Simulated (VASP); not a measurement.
Ge15Pt8 (a cell with a defect), 23 atoms in the cell. The cell holds a defect, 23 atoms: a = 6.165 Å, b = 11.499 Å, c = 5.798 Å, α = 90.00°, β = 90.00°, γ = 90.00°. 

```yaml
Program: VASP 6.6.1
Task: single point
Functional: PBE
Potentials_or_basis: VASP PAW PBE potentials, release 64 (Pt, Ge_d)
Cutoff: 520 eV
k_mesh: 2 × 2 × 3
Occupations: gaussian, width 0.1 eV
Spin: no spin polarisation
Dipole_correction: no
Further_INCAR_settings: LREAL = Auto; ALGO = Fast; EDIFF = 1e-06; NBANDS = 162
```

Potentials or basis: VASP PAW PBE potentials, release 64 (Pt, Ge_d).

Command:

```sh
$ cat potpaw_PBE.64/Pt/POTCAR potpaw_PBE.64/Ge_d/POTCAR > POTCAR
$ mpirun -np 1 vasp_std > vasp.out
```

Hardware: 1 thread of Intel(R) Xeon(R) Platinum 8559C (Emerald Rapids), on a shared host.

Question: Estimate the wall time of this run.

Answer: Wall time 17 min on 1 thread of Intel(R) Xeon(R) Platinum 8559C (Emerald Rapids) (shared host), peak memory 0.67 GiB. Counts: scf iterations 17, k points 8.
